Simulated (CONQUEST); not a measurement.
Set up this calculation in CONQUEST 1.3, as the native input.

```
Task                : single point
Functional          : PBEsol
Potentials or basis : PseudoDojo NC PBEsol, DZP, grid cutoff 120 Ha
k mesh              : 8 × 6 × 5
Occupations         : fermi-dirac, width 0.05 eV
Spin                : no spin polarisation
Solver              : diagonalisation
SCF tolerance       : 1e-06
```

Crystal: MgCd.

```
Cd Mg
1.0
     3.22710    0.00000    0.00000
     0.00000    5.00510    0.00000
     0.00000    0.00000    5.27700
Cd Mg
2 2
Direct
  0.00000 0.75000 0.17700
  0.00000 0.25000 0.82300
  0.50000 0.75000 0.68200
  0.50000 0.25000 0.31800
```

The input as run:

Conquest_input

```
IO.Title MgCd
IO.Coordinates coords.dat
IO.FractionalAtomicCoords T
IO.Iprint 2
IO.Iprint_init 1
General.NumberOfSpecies 2
General.PseudopotentialType hamann
AtomMove.TypeOfRun static
AtomMove.FullStress T
Grid.GridCutoff 120
DM.SolutionMethod diagon
Diag.MPMesh T
Diag.GammaCentred T
Diag.MPMeshX 8
Diag.MPMeshY 6
Diag.MPMeshZ 5
Diag.kT 0.00183747
minE.SCTolerance 1e-6
SC.MaxIters 100
IO.AtomChargeOutput T
IO.DumpChargeDensity T
IO.DumpESPot T
%block ChemicalSpeciesLabel
1 112.410 Cd
2 24.310 Mg
%endblock
```

coords.dat

```
    6.0983351768     0.0000000000     0.0000000000
    0.0000000000     9.4582682264     0.0000000000
    0.0000000000     0.0000000000     9.9720847597
4
  0.0000000000   0.7500000000   0.1770000000 1 T T T
  0.0000000000   0.2500000000   0.8230000000 1 T T T
  0.5000000000   0.7500000000   0.6820000000 2 T T T
  0.5000000000   0.2500000000   0.3180000000 2 T T T
```

Potentials or basis: PseudoDojo NC PBEsol, DZP, grid cutoff 120 Ha.

The run is started by

```console
$ OMP_NUM_THREADS=1 Conquest
```

Results of the run:

```
Pressure               : -0.1 GPa
Largest force          : 0.262 eV/Å
Band gap on the k mesh : none (metal or under the smearing width)
Mulliken charges       : Cd -0.01; Mg +0.01 e
```

Caveat: Mulliken charges move with the basis; the basis of atomic orbitals isn't converged, which shifts pressures, moduli and gaps.

Wall time 2.8 min on 1 thread of AMD EPYC 7571 (shared host), peak memory 0.71 GiB.
